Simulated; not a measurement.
## Si: Se on a Si site

All numbers below come from DFT LDA, scalar-relativistic, plane waves, PAW. Run with 420 eV cutoff, 3×3×3 k-mesh, Gaussian smearing of 0.02 eV, collinear spin in charge +1 alone.

Host crystal, relaxed:

```xyz
2
Lattice="0.0000 2.7010 2.7010 2.7010 0.0000 2.7010 2.7010 2.7010 0.0000" Properties=species:S:1:pos:R:3 pbc="T T T"
Si    4.0515    4.0515    4.0515
Si    2.7010    2.7010    2.7010
```

Supercell of 32 atoms, rows in host cell vectors: 1 1 -3; -3 1 1; 1 1 1. Atoms relax at the host's cell from a start displaced at random by 0.06 Å near the defect, so other minima may exist. The cell is small, so energies carry finite-size errors of tenths of an eV. The host's Kohn–Sham gap is 0.44 eV. Charged cells are corrected for image charges with the computed static dielectric tensor (mean 13.3) and aligned with the host's potential at far atoms (alignment terms reach 0.27 eV; the program doubts the alignment in some charges, where it is up to 0.27 eV). No band-filling term is added, and the Fermi level counts from the host's valence band top.

Starting moments were lost in some runs.

Defect: Se on a Si site set at (0.750, 0.750, 0.750) of the host cell. Before relaxation its nearest neighbours are 4 Si at 2.34 Å.

```json
{"charge": "+2", "over the neutral state (eV)": "-0.26", "moment (μB)": "0.00", "largest move (Å)": "0.14", "atoms near the site": "4 Si at 2.48 Å"}
{"charge": "+1", "over the neutral state (eV)": "-0.30", "moment (μB)": "0.00", "largest move (Å)": "0.16", "atoms near the site": "4 Si at 2.50 Å"}
{"charge": "0", "over the neutral state (eV)": "0.00", "moment (μB)": "0.00", "largest move (Å)": "0.17", "atoms near the site": "4 Si at 2.51 Å"}
```

Among the charges computed the stable one is +1 at the valence band top, changing to 0 at 0.30 eV. In charge +1, 0 the cell has partly filled bands: a level of the defect may be part filled, the carrier may sit in the host's bands, or levels may cross between the k points, so transitions that involve it are doubtful. Without the alignment that the program doubts, the level (+2/+1) would lie at 0.02 eV, inside the gap, so these runs don't decide whether the defect changes charge there. Without the alignment that the program doubts, the level (+1/0) would lie at 0.50 eV, outside the gap, so these runs don't decide whether the defect changes charge there.

Cost: 4 runs of about 59 core-minutes in all, on Intel Xeon Processor @ 2.10GHz (Emerald Rapids) (shared hosts).